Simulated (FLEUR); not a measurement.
# CoIr: equation of state with LDA

CoIr:

```
Ir Co
1.0
     2.67464    0.00000    0.00000
    -1.33732    2.31631    0.00000
     0.00000    0.00000    4.10252
Ir Co
1 1
Direct
  0.66667 0.33333 0.50000
  0.00000 0.00000 0.00000
```

The cell comes from a database or a generator and needn't be the stable form of this composition.

```yaml
Program: FLEUR MaX-R8.1 (later development tree)
Task: equation of state
Functional: LDA
Potentials_or_basis: all-electron
Basis: FLAPW
Kmax: 5.03 1/bohr
k_mesh: 11 × 11 × 7
Occupations: fermi-dirac, width 0.05 eV
Spin: collinear spin, program default start
```

```json
{"Equilibrium volume": "12.08 Å³/atom", "Bulk modulus at fixed shape and positions": "314 GPa", "Pressure derivative of the bulk modulus": "5.7 (rough: it moves with the points fitted)"}
```

Energy against volume, from the lowest point:
```tsv
volume (Å³/atom)	energy (meV/atom)
11.946	0.46
12.200	0.00
12.708	27.47
13.216	84.42
13.471	121.75
```

Caveat: the cell was scaled at fixed shape and fractional positions, which overstates the stiffness of a crystal with free parameters, most of all of layers and chains. The run has no spin-orbit coupling, so splittings on Ir are missing.
